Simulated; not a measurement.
## Sr3ScB3O9 — electrostatic potentials at the O nuclei

Cell: a computed structure from the Materials Project (it need not be an observed phase), atoms as given.

Space group R-3:H (No. 148); a = 12.1252, c = 9.2077 Å, γ = 120.00°.

| site | Wyckoff | site symmetry | x | y | z |
| --- | --- | --- | --- | --- | --- |
| Sr | 18f | 1 | 0.1956 | 0.9025 | 0.6422 |
| Sc7 | 3a | -3. | 0.0000 | 0.0000 | 0.0000 |
| Sc8 | 3b | -3. | 0.0000 | 0.0000 | 0.5000 |
| B | 18f | 1 | 0.9428 | 0.8066 | 0.7664 |
| O15 | 18f | 1 | 0.2998 | 0.7881 | 0.5268 |
| O17 | 18f | 1 | 0.0747 | 0.6726 | 0.4810 |
| O23 | 18f | 1 | 0.8882 | 0.0533 | 0.6198 |

One atom of each set is listed; the run and its k-mesh use a cell of 32 atoms with edges of 7.64, 7.64, 7.64 Å.

Computed with an electronic-structure code: DFT, PBE, plane waves and PAW, scalar-relativistic, 420 eV cutoff, Γ-centred 4×4×4 k-points, Fermi–Dirac smearing 0.02 eV.

The potential at a nucleus is that of all electrons and the other nuclei. A higher potential binds the core electrons more strongly, so differences between sites of one element are the initial-state part of core-level shifts.

Q: Rank the O sites by the potential at the nucleus, lowest first, and give each against the lowest.
A. O17: 1 B at 1.36 Å; also 4 Sr at 2.51–2.83 Å
B. O15: 1 B at 1.39 Å, 1 Sc at 2.14 Å, angle 114°; also 2 Sr at 2.53–2.75 Å
C. O23: 1 B at 1.39 Å, 1 Sc at 2.09 Å, angle 135°; also 3 Sr at 2.71–2.77 Å

A: A (0.00 V), B (0.24 V), C (0.40 V).

The largest force is 0.3 eV/Å, so the atoms aren't at the calculated equilibrium and relaxing them would move these values.

Run time: the run behind this (32 atoms in its input) took 1.7 min on one thread of Arm Neoverse V1. Launch command: `dft run input.yaml --threads 1 --pin off --max-ram 2560MiB --backend cpu --events-out ev --progress --plain --runs-dir out`. The host was shared, and the program was a development build.
